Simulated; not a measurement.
A plane-wave DFT run (scalar-relativistic PAW potentials unless the input names others): input and command.

```yaml
crystal:
  lattice:
    - [0.0, 2.1951671628, 2.1951671628]
    - [2.1951671628, 0.0, 2.1951671628]
    - [2.1951671628, 2.1951671628, 0.0]
  atoms:
    - { symbol: Nb, position: [0.0, 0.0, 0.0] }
    - { symbol: C, position: [0.5, 0.5, 0.5] }
basis:
  ecutwfc: "40 Ry/bohr"
kpoints:
  mp_grid: { grid: [16, 16, 16] }
hamiltonian:
  xc: r2scan
scf:
  occupations: { method: gaussian, width: 0.1 }
  max_iter: 80
output:
  forces: true
  eigenvalues: true
  stress: true
```

```bash
dft run input.yaml --threads 1 --pin off --max-ram 2560MiB --backend cpu --events-out ev --progress --plain --runs-dir out
```

**Question.** What will the program do with this input?

**Answer.** The program refuses it, because of a cutoff in the wrong unit (basis.ecutwfc: 500 → "40 Ry/bohr"). With the sound run's settings it is accepted.

Abridged log:
```
Error: YAML parse error: error: line 10 column 12: unknown unit factor `Ry/bohr`
  --> <input>:10:12
   |
 8 |     - { symbol: C, position: [0.5, 0.5, 0.5] }
 9 | basis:
10 |   ecutwfc: "40 Ry/bohr"
   |            ^ unknown unit factor `Ry/bohr`
11 | kpoints:
12 |   mp_grid: { grid: [16, 16, 16] }
   |
```